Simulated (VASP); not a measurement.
**ZrS: relaxation of cell and atoms with PBE**

The system is ZrS.

```
Zr S
1.0
     0.00000    2.62500    2.62500
     2.62500    0.00000    2.62500
     2.62500    2.62500    0.00000
Zr S
1 1
Direct
  0.00000 0.00000 0.00000
  0.50000 0.50000 0.50000
```

```
Program                : VASP 6.6.1
Task                   : relaxation of cell and atoms
Functional             : PBE
Potentials or basis    : VASP PAW PBE potentials, release 64 (Zr_sv_GW, S_GW)
Cutoff                 : 900 eV
k mesh                 : 9 × 9 × 9
Occupations            : fermi-dirac, width 0.05 eV
Spin                   : no spin polarisation
Further INCAR settings : ALGO = Normal; EDIFF = 1e-06; IBRION = 2; EDIFFG = -0.005; NSW = 40; ISIF = 3
```

The relaxed volume is 17.86 Å³/atom. The relaxed cell is a = 3.697 Å, b = 3.697 Å, c = 3.697 Å, α = 60.00°, β = 60.00°, γ = 60.00° and the space group after relaxing (to 0.05 Å) is Fm-3m (No. 225). The energy gained by relaxing is 1.2 meV/atom, the ionic steps are 3 and the pressure after relaxing is 0.0 GPa.

The path:
```csv
step,energy change (eV),largest force (eV/Å),pressure (GPa),volume (Å³)
1,0.0000,0.0000,-1.66,36.18
2,0.0007,0.0000,1.97,35.21
3,-0.0024,0.0000,0.01,35.72
```

Final structure:
```
Zr S
1.0
     0.00000    2.61385    2.61385
     2.61385    0.00000    2.61385
     2.61385    2.61385    0.00000
Zr S
1 1
Direct
  0.00000 0.00000 0.00000
  0.50000 0.50000 0.50000
```

Levels at points of the mesh, in eV from the Fermi level:
| k point | band 5 | band 6 | band 7 | band 8 | band 9 | band 10 | band 11 | band 12 | band 13 |
| --- | --- | --- | --- | --- | --- | --- | --- | --- | --- |
| (0.00, 0.00, 0.00) | -15.88 | -3.51 | -3.51 | -3.51 | -1.32 | -1.32 | -1.32 | -0.64 | -0.64 |

It took 97 s on 1 thread of Intel(R) Xeon(R) Platinum 8375C CPU @ 2.90GHz (Ice Lake), with other jobs on the host, peak memory 0.26 GiB.

Caveat: the bands computed are all filled at some k points, so no gap is given.
